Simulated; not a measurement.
The system is Nb2O5.

```
CELL_PARAMETERS angstrom
3.09110 -2.62631 0.00000
3.09110 2.62631 0.00000
-2.80016 0.00000 5.13074
ATOMIC_POSITIONS crystal
Nb 0.15030 0.22909 0.29506
Nb 0.77091 0.84970 0.70494
O 0.36268 0.79107 0.35373
O 0.76211 0.88408 0.03605
O 0.11592 0.23789 0.96395
O 0.20893 0.63732 0.64627
O 0.71714 0.28286 0.50000
```

The cell comes from a database or a generator and needn't be the stable form of this composition.

| Item | Value |
| --- | --- |
| Program | unnamed code |
| Task | relaxation of cell and atoms |
| Functional | BLYP |
| Dispersion | D4 |
| Potentials or basis | built-in PAW |
| Cutoff | 420 eV (not typed: the program's choice for these potentials) |
| k mesh | 7 × 7 × 5 |
| Occupations | fermi-dirac, width 0.05 eV |
| Spin | no spin polarisation |

At the start: volume 11.90 Å³/atom.

**Question.** How do energy, volume and symmetry change on relaxing?

**Answer.** It ends after 12 steps and the volume is 11.79 Å³/atom (-1.0 %); space group C2 (No. 5, to 0.05 Å).

The path:
| step | energy change (eV) | largest force (eV/Å) | volume (Å³) |
| --- | --- | --- | --- |
| 1 | 0.0000 | 0.4682 | 83.30 |
| 2 | -0.0408 | 0.1233 | 81.19 |
| 3 | -0.0402 | 0.1001 | 81.56 |
| 4 | -0.0409 | 0.0502 | 81.61 |
| 5 | -0.0412 | 0.0390 | 81.72 |
| 6 | -0.0407 | 0.0395 | 81.89 |
| 7 | -0.0383 | 0.0240 | 82.43 |
| 8 | -0.0378 | 0.0140 | 82.55 |
| 9 | -0.0379 | 0.0048 | 82.53 |
| 10 | -0.0345 | 0.0050 | 82.53 |
| 11 | -0.0346 | 0.0085 | 82.51 |
| 12 | -0.0345 | 0.0085 | 82.51 |

Final structure:
```
Nb O
1.0
     3.10882   -2.61517    0.01351
     3.10882    2.61517    0.01351
    -2.79378    0.00000    5.06192
Nb O
2 5
Direct
  0.15057 0.22601 0.29577
  0.77399 0.84943 0.70423
  0.36550 0.79673 0.35600
  0.76353 0.88433 0.03405
  0.11567 0.23647 0.96595
  0.20327 0.63450 0.64400
  0.71546 0.28454 0.50000
```

Caveat: the plane-wave basis is chosen anew once the cell has moved, so the energies of steps on either side of that aren't comparable; the pressure holds a Pulay correction of +0.9 GPa for the finite cutoff; the PAW data sets come from PBE, with cores solved anew for the run's functional, which leaves a small shift of forces and pressure.

Cost: the BLYP+D4 cell relaxation behind this (7 atoms in its input) took 1.8 min of wall time on 4 threads of Arm Neoverse V1, with a peak memory of 0.49 GiB. Command: `dft run input.yaml --threads 4 --pin off --max-ram 11264MiB --backend cpu --events-out ev --progress --plain --runs-dir out`. The host was shared, and the program was a development build.
